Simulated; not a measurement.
**What settings do to one calculation: Sc started on an Al site in zincblende AlN, 16 atoms, charge +1**

unnamed code (PAW, plane waves), atoms fixed. The base input:

```yaml
crystal:
  lattice:
    - [8.755444, 0.000000, 0.000000]
    - [0.000000, 4.377722, 0.000000]
    - [0.000000, 0.000000, 4.377722]
  atoms:
    - { symbol: Al, position: [0.993269, 0.025866, 0.990887] }
    - { symbol: Al, position: [0.496449, 0.002717, 0.004987] }
    - { symbol: Al, position: [0.256314, 0.507390, 0.996688] }
    - { symbol: Al, position: [0.747401, 0.523627, 0.973102] }
    - { symbol: Al, position: [0.251525, 0.977855, 0.514341] }
    - { symbol: Al, position: [0.734696, 0.010688, 0.504814] }
    - { symbol: Al, position: [0.990491, 0.499688, 0.483583] }
    - { symbol: N, position: [0.120958, 0.281822, 0.255485] }
    - { symbol: N, position: [0.616583, 0.242225, 0.269414] }
    - { symbol: N, position: [0.380471, 0.774413, 0.263832] }
    - { symbol: N, position: [0.873688, 0.770782, 0.229607] }
    - { symbol: N, position: [0.384649, 0.216045, 0.738729] }
    - { symbol: N, position: [0.863898, 0.245899, 0.767669] }
    - { symbol: N, position: [0.120442, 0.751857, 0.760703] }
    - { symbol: N, position: [0.604241, 0.731999, 0.724105] }
    - { symbol: Sc, position: [0.491651, 0.476170, 0.492338], spin: 1 }
kpoints:
  mp_grid: { grid: [2, 2, 2], shift: [0.5, 0.5, 0.5] }
hamiltonian:
  xc: pbesol
total_charge: 1
magnetization:
  spin_polarized: true
scf:
  occupations: { method: fermi_dirac, width: 0.01 }
output:
  forces: true
  eigenvalues: true
  populations: true
  charged_corrections: { epsilon: 8.5 }
```

Command:

```sh
dft run in.yaml --threads 8 --pin off --max-ram 13300MiB --runs-dir r --events-out ev --progress --plain
```

It converged in 24 iterations and 2 s of wall time on a shared host; largest force component 5.26 eV/Å. The cutoff was the default, 420 eV. The base isn't a converged reference: it has few k points, and its atoms are unrelaxed. Each run below changes the keys shown and caps the iterations.

| run | changed | ending | iterations | free energy less the base (meV per atom) | rms change of forces (eV/Å) | change of pressure (GPa) | wall time (s, shared host) |
| --- | --- | --- | --- | --- | --- | --- | --- |
| 1 | n_extra_bands 60, xc pbe, max_iter 80 | converged | 27 | other zero | 0.110 | – | 3 CPU |
| 2 | initial_magnetization 4, mixing algorithm broyden, max_iter 100 | converged | 24 | 0.0 | 0.000 | – | 2.3 CPU |
| 3 | ecutrho_ratio 6, n_extra_bands 0, max_iter 70 | refused | – | – | – | – | – |
| 4 | mixing algorithm broyden, max_iter 50 | converged | 29 | 0.0 | 0.000 | – | 3.7 CPU |
| 5 | width 2.0 eV, ecutwfc 180 eV, max_iter 100 | converged | 14 | 1844.0 | 0.742 | – | 1.2 CPU |
| 6 | mixing beta 0.1, width 0.2 eV, max_iter 100 | converged | 16 | -23.9 | 0.098 | – | 1.5 CPU |
| 7 | n_extra_bands 4, occupations cold, dispersion rvv10, max_iter 60 | refused | – | – | – | – | – |
| 9 | xc rpbe, max_iter 100 | converged | 29 | other zero | 0.152 | – | 2.2 CPU |
| 10 | ecutwfc 650 eV, ecutrho_ratio 8, max_iter 50 | converged | 21 | -2.8 | 0.001 | – | 3.3 CPU |

«Other zero»: another functional, charge or dispersion term moves the zero of energy, so the difference says nothing of accuracy.

Runs lost to time or memory, or doubtful for a known weakness of the program, are left out.

Task: Which changes leave the result alone, and which of the same physical model moves the forces most?

Result: The forces move by under 0.002 eV/Å in runs 2, 4, 10. Run 5 (width 2.0 eV, ecutwfc 180 eV, max_iter 100) moves them most among the runs with the same functional, charge and dispersion term, by 0.742 eV/Å.

Task: Why did some runs give no result?

Result: - run 3: inconsistent input (scf.n_extra_bands, scf.occupations.method): n_bands = 36 leaves no empty band above the 36 bands per channel that the deck's 71 electrons occupy, and the occupations search for the Fermi level (a smearing at a finite width, or tetrahedra): …
- run 7: inconsistent input (hamiltonian.dispersion, hamiltonian.xc): `dispersion: rvv10` has no transferable b for PBE exchange — Sabatini et al. (2013) fitted b=6.3 to rPW86, and the PBE refits of Peng & Perdew (2017) are task-dependent (b=6.6 S22 / b=10.0 layered). …

Hardware for the timed runs behind this: 8 threads of Intel Xeon 6975P-C. The machines were shared with other jobs. The program was a development build.
